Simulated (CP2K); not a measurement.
# YNiC2 (Amm2) in CP2K: settings compared

The runs below take YNiC2 through band structure, with PBEsol, LDA.

Everything below comes from runs of CP2K 2026.2. Logs are shortened: lines on timing, memory, paths and dates and some standing lists are left out, and cuts for length are marked.

## 1. The crystal as given

Symmetry: Amm2, No. 38, orthorhombic system. The conventional cell has a = 3.611 Å, b = 4.486 Å, c = 5.982 Å, α = 90.00°, β = 90.00°, γ = 90.00°. Around Y (site symmetry mm2) lie 8 C at 2.64 to 2.67 Å and 6 Ni at 2.95 Å. Ni (site symmetry mm2) has 4 C at 1.93 to 1.98 Å as nearest neighbours. Around C (site symmetry m) lie 1 C at 1.37 Å.

The cell is a database's computed one.

## 2. Band structure, PBEsol, collinear spin, ferromagnetic start

Input file ynic2_bands.inp:

```
&GLOBAL
  PROJECT ynic2_bands
  RUN_TYPE ENERGY_FORCE
  PRINT_LEVEL LOW
&END GLOBAL
&FORCE_EVAL
  METHOD QS
  STRESS_TENSOR ANALYTICAL
  &DFT
    BASIS_SET_FILE_NAME BASIS_MOLOPT_UZH
    BASIS_SET_FILE_NAME BASIS_MOLOPT_UCL
    POTENTIAL_FILE_NAME POTENTIAL_UZH
    UKS T
    MULTIPLICITY 2
    &MGRID
      CUTOFF 600
      REL_CUTOFF 60
      NGRIDS 5
    &END MGRID
    &QS
      METHOD GPW
      EPS_DEFAULT 1.0E-9
    &END QS
    &KPOINTS
      SCHEME MONKHORST-PACK 7 8 8
      GAMMA_CENTERED T
      SYMMETRY T
      SYMMETRY_BACKEND SPGLIB
    &END KPOINTS
    &SCF
      SCF_GUESS ATOMIC
      EPS_SCF 1.0E-6
      MAX_SCF 150
      ADDED_MOS 20 21
      CHOLESKY OFF
      EPS_EIGVAL 1.0E-7
      &DIAGONALIZATION ON
        ALGORITHM STANDARD
      &END DIAGONALIZATION
      &MIXING ON
        METHOD PULAY_MIXING
        ALPHA 0.4
        BETA 1.5
        NBUFFER 6
      &END MIXING
      &SMEAR ON
        METHOD FERMI_DIRAC
        ELECTRONIC_TEMPERATURE [K] 580.226
      &END SMEAR
    &END SCF
    &XC
      &XC_FUNCTIONAL
        &PBE
          PARAMETRIZATION PBESOL
        &END PBE
      &END XC_FUNCTIONAL
    &END XC
    &PRINT
      &KPOINTS ON
      &END KPOINTS
      &MULLIKEN ON
      &END MULLIKEN
      &MO ON
        ENERGIES T
        OCCUPATION_NUMBERS T
        &EACH
          QS_SCF 0
        &END EACH
        ADD_LAST NUMERIC
      &END MO
      &BAND_STRUCTURE
        FILE_NAME bands.bs
        ADDED_MOS 6
        &KPOINT_SET
          UNITS B_VECTOR
          NPOINTS 6
          SPECIAL_POINT GAMMA 0.00000000 0.00000000 0.00000000
          SPECIAL_POINT X 0.00000000 0.39054601 -0.39054601
          SPECIAL_POINT S 0.00000000 0.00000000 -0.50000000
          SPECIAL_POINT R -0.50000000 0.00000000 -0.50000000
          SPECIAL_POINT A -0.50000000 0.39054601 -0.39054601
          SPECIAL_POINT Z -0.50000000 0.00000000 0.00000000
          SPECIAL_POINT GAMMA 0.00000000 0.00000000 0.00000000
          SPECIAL_POINT Y 0.00000000 -0.50000000 -0.50000000
          SPECIAL_POINT X1 0.00000000 -0.39054601 -0.60945399
          SPECIAL_POINT A1 -0.50000000 -0.39054601 -0.60945399
          SPECIAL_POINT T -0.50000000 -0.50000000 -0.50000000
          SPECIAL_POINT Y 0.00000000 -0.50000000 -0.50000000
        &END KPOINT_SET
        &KPOINT_SET
          UNITS B_VECTOR
          NPOINTS 6
          SPECIAL_POINT Z -0.50000000 0.00000000 0.00000000
          SPECIAL_POINT T -0.50000000 -0.50000000 -0.50000000
        &END KPOINT_SET
      &END BAND_STRUCTURE
    &END PRINT
  &END DFT
  &SUBSYS
    &CELL
      A 3.6105177600 0.0000000000 0.0000000000
      B 0.0000000000 3.7386652480 0.0000000000
      C 0.0000000000 1.0477941955 3.5888361847
      PERIODIC XYZ
    &END CELL
    &COORD
      SCALED
      Y   0.0000000000 0.0031364700 0.0031364700
      Ni  0.5000000000 0.6134320900 0.6134320900
      C   0.5000000000 0.1505910600 0.4558403800
      C   0.5000000000 0.4558403800 0.1505910600
    &END COORD
    &KIND Y
      BASIS_SET TZVP-MOLOPT-PBE-GTH-q11
      POTENTIAL GTH-PBE-q11
    &END KIND
    &KIND Ni
      BASIS_SET TZVP-MOLOPT-SR-GTH-q18
      POTENTIAL GTH-PBE-q18
      POTENTIAL_FILE_NAME GTH_POTENTIALS
      MAGNETIZATION 1.0
    &END KIND
    &KIND C
      BASIS_SET TZVP-MOLOPT-PBE-GTH-q4
      POTENTIAL GTH-PBE-q4
    &END KIND
    &PRINT
      &ATOMIC_COORDINATES ON
      &END ATOMIC_COORDINATES
      &CELL ON
      &END CELL
      &SYMMETRY ON
      &END SYMMETRY
    &END PRINT
  &END SUBSYS
  &PRINT
    &FORCES ON
    &END FORCES
    &STRESS_TENSOR ON
    &END STRESS_TENSOR
  &END PRINT
&END FORCE_EVAL
```

Potentials or basis: POTENTIAL_UZH Y GTH-PBE-q11, C GTH-PBE-q4; GTH_POTENTIALS Ni GTH-PBE-q18; TZVP-MOLOPT-PBE-GTH, TZVP-MOLOPT-SR-GTH basis.

On the command line:

```
OMP_NUM_THREADS=1 mpirun -n 3 cp2k.psmp -i ynic2_bands.inp -o ynic2_bands.out
```

ynic2_bands.out:

```text

 CP2K| version string:                                       CP2K version 2026.2
 CP2K| Input file name                                           ynic2_bands.inp

 GLOBAL| Force Environment number                                              1
 GLOBAL| Basis set file name                                    BASIS_MOLOPT_UZH
 GLOBAL| Potential file name                                       POTENTIAL_UZH
 GLOBAL| MM Potential file name                                     MM_POTENTIAL
 GLOBAL| Coordinate file name                                      __STD_INPUT__
 GLOBAL| Method name                                                        CP2K
 GLOBAL| Project name                                                ynic2_bands
 GLOBAL| Run type                                                   ENERGY_FORCE
 GLOBAL| FFT library                                                       FFTW3
 GLOBAL| Diagonalization library                                       ScaLAPACK
 GLOBAL| Cholesky decomposition library                                ScaLAPACK
 GLOBAL| DGEMM library                                                      BLAS
 GLOBAL| Direct generalized diagonalization requested                          F
 GLOBAL| Matrix multiplication library                                 ScaLAPACK
 GLOBAL| Global print level                                                  LOW
 GLOBAL| Total number of message passing processes                             3
 GLOBAL| Number of threads for this process                                    1
 GLOBAL| CPU model name                                                  UNKNOWN

 CELL| Volume [angstrom^3]:                                            48.443967
 CELL| Vector a [angstrom]:       3.611     0.000     0.000   |a| =     3.610518
 CELL| Vector b [angstrom]:       0.000     3.739     0.000   |b| =     3.738665
 CELL| Vector c [angstrom]:       0.000     1.048     3.589   |c| =     3.738665
 CELL| Angle (b,c), alpha [degree]:                                    73.724343
 CELL| Angle (a,c), beta  [degree]:                                    90.000000
 CELL| Angle (a,b), gamma [degree]:                                    90.000000
 CELL| Numerically orthorhombic:                                              NO
 CELL| Periodicity                                                           XYZ

 CELL_REF| Volume [angstrom^3]:                                        48.443967
 CELL_REF| Vector a [angstrom     3.611     0.000     0.000   |a| =     3.610518
 CELL_REF| Vector b [angstrom     0.000     3.739     0.000   |b| =     3.738665
 CELL_REF| Vector c [angstrom     0.000     1.048     3.589   |c| =     3.738665
 CELL_REF| Angle (b,c), alpha [degree]:                                73.724343
 CELL_REF| Angle (a,c), beta  [degree]:                                90.000000
 CELL_REF| Angle (a,b), gamma [degree]:                                90.000000
 CELL_REF| Numerically orthorhombic:                                          NO
 CELL_REF| Periodicity                                                       XYZ

[... 8 lines left out ...]
 TOTAL NUMBERS AND MAXIMUM NUMBERS

  Total number of            - Atomic kinds:                                   3
                             - Atoms:                                          4
                             - Shell sets:                                     4
                             - Shells:                                        36
                             - Primitive Cartesian functions:                 23
                             - Cartesian basis functions:                    118
                             - Spherical basis functions:                    104

  Maximum angular momentum of- Orbital basis functions:                        3
                             - Local part of the GTH pseudopotential:          4
                             - Non-local part of the GTH pseudopotential:      4

 MODULE QUICKSTEP: ATOMIC COORDINATES IN ANGSTROM

   Atom Kind Element         X             Y             Z       Z(eff)     Mass
      1    1 Y    39      0.000000      0.015013      0.011256  11.0000  88.9059
      2    2 Ni   28      1.805259      2.936168      2.201507  18.0000  58.6934
      3    3 C     6      1.805259      1.040636      1.635936   4.0000  12.0107
      4    3 C     6      1.805259      1.862023      0.540447   4.0000  12.0107

 Crystal Symmetry Information
       International Symbol:                                                Amm2
       Point Group Symbol:                                                   mm2
       Schoenflies Symbol:                                                C2v^14
       Number of Symmetry Operations:                                          4

 SCF PARAMETERS         Density guess:                                    ATOMIC
                        --------------------------------------------------------
[... 99 lines left out ...]
     1 NoMix/Diag. 0.40E+00    8.8     0.72868925      -219.5874096317 -2.20E+02
     2 Pulay/Diag. 0.40E+00    8.8     0.03371914      -216.9468890419  2.64E+00
     3 Pulay/Diag. 0.40E+00    8.8     0.09502389      -218.7913890786 -1.84E+00
     4 Pulay/Diag. 0.40E+00    8.8     0.05675864      -215.9560136024  2.84E+00
     5 Pulay/Diag. 0.40E+00    8.7     0.01216396      -219.2665828428 -3.31E+00
     6 Pulay/Diag. 0.40E+00    8.7     0.00802988      -218.7399747822  5.27E-01
     7 Pulay/Diag. 0.40E+00    8.7     0.00467667      -218.6783207242  6.17E-02
     8 Pulay/Diag. 0.40E+00    8.7     0.00169105      -218.6328474070  4.55E-02
     9 Pulay/Diag. 0.40E+00    8.7     0.00034437      -218.6385826050 -5.74E-03
    10 Pulay/Diag. 0.40E+00    8.6     0.00004772      -218.6357052661  2.88E-03
    11 Pulay/Diag. 0.40E+00    8.7     0.00001758      -218.6361921715 -4.87E-04
    12 Pulay/Diag. 0.40E+00    8.7     0.00001073      -218.6363023170 -1.10E-04
    13 Pulay/Diag. 0.40E+00    8.7     0.00000633      -218.6363130178 -1.07E-05
    14 Pulay/Diag. 0.40E+00    8.6     0.00000181      -218.6363277361 -1.47E-05
    15 Pulay/Diag. 0.40E+00    8.7     0.00000174      -218.6363298085 -2.07E-06
    16 Pulay/Diag. 0.40E+00    8.7     0.00000025      -218.6363311945 -1.39E-06

  *** SCF run converged in    16 steps ***

  Electronic density on regular grids:        -36.9999997221        0.0000002779
  Core density on regular grids:               36.9999999813       -0.0000000187
  Total charge density on r-space grids:        0.0000002592
  Total charge density g-space grids:           0.0000002592

  Overlap energy of the core charge distribution:               0.00000040260814
  Self energy of the core charge distribution:               -359.63041558542130
  Core Hamiltonian energy:                                     97.00447493731762
  Hartree energy:                                              69.20187914550627
  Exchange-correlation energy:                                -25.21196595467140
  Electronic entropic energy:                                  -0.00030413987083
  Fermi energy:                                                 0.40954104837577

  Total energy:                                              -218.63633119454502
  Total energy (extrapolated to T->0):                       -218.63617912460961

 MO| ALPHA EIGENVALUES AND OCCUPATION NUMBERS FOR K POINT 1
 MO|
 MO|  Index      Eigenvalue [a.u.]        Eigenvalue [eV]             Occupation
 MO|      1              -3.503239             -95.327986               1.000000
 MO|      2              -1.917926             -52.189411               1.000000
 MO|      3              -1.915849             -52.132897               1.000000
 MO|      4              -1.898700             -51.666243               1.000000
 MO|      5              -1.141529             -31.062574               1.000000
 MO|      6              -0.425912             -11.589655               1.000000
[... 616 lines left out ...]
 MO|     38               1.258251              34.238760               0.000000
 MO|     39               1.314166              35.760283               0.000000
 MO| Sum:                                                              18.999652
 MO| E(Fermi):            0.409541 a.u.         11.144179 eV

 [... the levels of further k-points ...]

  Integrated spin density:                                         -0.0000007466
  Integrated absolute spin density:                                 0.0000022664

 !-----------------------------------------------------------------------------!
                     Mulliken Population Analysis

 #  Atom  Element  Kind  Atomic population (alpha,beta) Net charge  Spin moment
       1     Y        1         5.014253     5.014255     0.971492    -0.000002
       2     Ni       2         9.302353     9.302353    -0.604706     0.000000
       3     C        3         2.091696     2.091696    -0.183392     0.000000
       4     C        3         2.091698     2.091697    -0.183395     0.000000
 # Total charge and spin       18.500000    18.500000    -0.000000    -0.000001

 !-----------------------------------------------------------------------------!

 KPOINTS| Band Structure Calculation
 KPOINTS| Number of k-point sets                                               2
 KPOINTS| Number of added MOs/bands                                            6
 KPOINTS| Number of k-points in set    1                                      67
 KPOINTS| In units of b-vector [2pi/Bohr]
 KPOINTS| Special point     1       GAMMA     0.000000     0.000000     0.000000
 KPOINTS| Special point     2           X     0.000000     0.390546    -0.390546
 KPOINTS| Special point     3           S     0.000000     0.000000    -0.500000
 KPOINTS| Special point     4           R    -0.500000     0.000000    -0.500000
 KPOINTS| Special point     5           A    -0.500000     0.390546    -0.390546
 KPOINTS| Special point     6           Z    -0.500000     0.000000     0.000000
 KPOINTS| Special point     7       GAMMA     0.000000     0.000000     0.000000
 KPOINTS| Special point     8           Y     0.000000    -0.500000    -0.500000
 KPOINTS| Special point     9          X1     0.000000    -0.390546    -0.609454
 KPOINTS| Special point    10          A1    -0.500000    -0.390546    -0.609454
 KPOINTS| Special point    11           T    -0.500000    -0.500000    -0.500000
 KPOINTS| Special point    12           Y     0.000000    -0.500000    -0.500000
 KPOINTS| Number of k-points in set    2                                       7
 KPOINTS| In units of b-vector [2pi/Bohr]
 KPOINTS| Special point     1           Z    -0.500000     0.000000     0.000000
 KPOINTS| Special point     2           T    -0.500000    -0.500000    -0.500000

 ENERGY| Total FORCE_EVAL ( QS ) energy [hartree]           -218.636330807637108

 FORCES| Atomic forces [hartree/bohr]
 FORCES|   Atom     x               y               z               |f|
 FORCES|      1  4.92325428E-15 -5.43014800E-04 -4.07114253E-04   6.78680402E-04
 FORCES|      2 -2.94433122E-14  1.09361408E-03  8.19988210E-04   1.36688420E-03
 FORCES|      3 -7.07390507E-15 -6.18220604E-03  6.97689081E-03   9.32183870E-03
 FORCES|      4 -6.51925098E-15  4.96469936E-03 -7.88980486E-03   9.32187001E-03
 FORCES| Sum    -3.81132140E-14 -6.66907400E-04 -5.00040093E-04
 FORCES| Total atomic force                                       8.33549984E-04

 STRESS| Analytical stress tensor [bar]
 STRESS|                        x                   y                   z
 STRESS|      x       -3.06788068440E+04  -2.50522210469E-09  -1.79597306812E-09
 STRESS|      y       -2.50522210469E-09  -1.74027684584E+04  -1.20510961418E+04
 STRESS|      z       -1.79597306812E-09  -1.20510961418E+04  -1.03659161959E+04
 STRESS| 1/3 Trace                                            -1.94824971661E+04
 STRESS| Determinant                                          -1.07887304698E+12

 STRESS| Eigenvectors and eigenvalues of the analytical stress tensor [bar]
 STRESS|                        1                   2                   3
 STRESS| Eigenvalues  -3.06788068440E+04  -2.64385543956E+04  -1.33013025871E+03
 STRESS|      x           1.000000000000     -0.000000000000     -0.000000000000
 STRESS|      y           0.000000000000      0.800080814214     -0.599892232594
 STRESS|      z           0.000000000000      0.599892232594      0.800080814214
```

Run time: 2.7 min. Hardware: 3 MPI ranks of Arm Neoverse V1, shared host.

Results:

```yaml
Free_energy: -5949.3971 eV
Pressure: -1.9 GPa
Largest_force: 0.479 eV/Å
Net_moment: 0.00 μB per cell
Absolute_moment: 0.00 μB per cell
Mulliken_charges: Y +0.97; Ni -0.60; C -0.18 e
```

Forces in eV/Å, atoms in the order of the input:
```
Y    0.000 -0.028 -0.021
Ni   0.000  0.056  0.042
C    0.000 -0.318  0.359
C    0.000  0.255 -0.406
```

Stress tensor (GPa, compression positive):
```
-3.07  0.00  0.00
 0.00 -1.74 -1.21
 0.00 -1.21 -1.04
```

Caveat: Mulliken charges move with the basis; the potentials were made for another functional, which shifts forces and pressure; the basis of atomic orbitals isn't converged, which shifts pressures, moduli and gaps.

## 3. Band structure, LDA, collinear spin, ferromagnetic start

ynic2_bands.inp: that of step 2 with these lines changed.

```diff
@@ -11,3 +11,3 @@
     BASIS_SET_FILE_NAME BASIS_MOLOPT_UCL
-    POTENTIAL_FILE_NAME POTENTIAL_UZH
+    POTENTIAL_FILE_NAME GTH_POTENTIALS
     UKS T
@@ -17,3 +17,3 @@
       REL_CUTOFF 60
-      NGRIDS 5
+      NGRIDS 4
     &END MGRID
@@ -47,3 +47,3 @@
         METHOD FERMI_DIRAC
-        ELECTRONIC_TEMPERATURE [K] 580.226
+        ELECTRONIC_TEMPERATURE [K] 116.045
       &END SMEAR
@@ -52,5 +52,6 @@
       &XC_FUNCTIONAL
-        &PBE
-          PARAMETRIZATION PBESOL
-        &END PBE
+        &LDA_X
+        &END LDA_X
+        &LDA_C_PW
+        &END LDA_C_PW
       &END XC_FUNCTIONAL
@@ -72,6 +73,6 @@
         FILE_NAME bands.bs
-        ADDED_MOS 6
+        ADDED_MOS 4
         &KPOINT_SET
           UNITS B_VECTOR
-          NPOINTS 6
+          NPOINTS 10
           SPECIAL_POINT GAMMA 0.00000000 0.00000000 0.00000000
@@ -91,3 +92,3 @@
           UNITS B_VECTOR
-          NPOINTS 6
+          NPOINTS 10
           SPECIAL_POINT Z -0.50000000 0.00000000 0.00000000
@@ -106,7 +107,6 @@
     &COORD
-      SCALED
-      Y   0.0000000000 0.0031364700 0.0031364700
-      Ni  0.5000000000 0.6134320900 0.6134320900
-      C   0.5000000000 0.1505910600 0.4558403800
-      C   0.5000000000 0.4558403800 0.1505910600
+      Y   0.0000000000 0.0150125865 0.0112562770
+      Ni  1.8052588800 2.9361678201 2.2015072814
+      C   1.8052588800 1.0406364669 1.6359364502
+      C   1.8052588800 1.8620230259 0.5404466452
     &END COORD
@@ -114,3 +114,3 @@
       BASIS_SET TZVP-MOLOPT-PBE-GTH-q11
-      POTENTIAL GTH-PBE-q11
+      POTENTIAL GTH-PADE-q11
     &END KIND
@@ -118,4 +118,3 @@
       BASIS_SET TZVP-MOLOPT-SR-GTH-q18
-      POTENTIAL GTH-PBE-q18
-      POTENTIAL_FILE_NAME GTH_POTENTIALS
+      POTENTIAL GTH-PADE-q18
       MAGNETIZATION 1.0
@@ -124,3 +123,3 @@
       BASIS_SET TZVP-MOLOPT-PBE-GTH-q4
-      POTENTIAL GTH-PBE-q4
+      POTENTIAL GTH-PADE-q4
     &END KIND
```

Potentials or basis: GTH_POTENTIALS Y GTH-PADE-q11, Ni GTH-PADE-q18, C GTH-PADE-q4; TZVP-MOLOPT-PBE-GTH, TZVP-MOLOPT-SR-GTH basis.

On the command line:

```
OMP_NUM_THREADS=1 mpirun -n 3 cp2k.psmp -i ynic2_bands.inp -o ynic2_bands.out
```

Run time: 2.9 min. Hardware: 3 MPI ranks of Arm Neoverse V1, shared host.

The run converged. Its results:

```
Free energy      : -5961.7344 eV
Pressure         : -8.3 GPa
Largest force    : 0.093 eV/Å
Net moment       : 0.00 μB per cell
Absolute moment  : 0.00 μB per cell
Mulliken charges : Y +1.05; Ni -0.65; C -0.20 e
```

Forces on the atoms (eV/Å):
```
Y    0.000 -0.021 -0.015
Ni   0.000  0.074  0.056
C    0.000 -0.022 -0.024
C    0.000 -0.029 -0.014
```

Stress tensor (GPa, compression positive):
```
-7.93  0.00  0.00
 0.00 -8.61 -0.30
 0.00 -0.30 -8.44
```

Caveat: Mulliken charges move with the basis; the basis of atomic orbitals isn't converged, which shifts pressures, moduli and gaps.
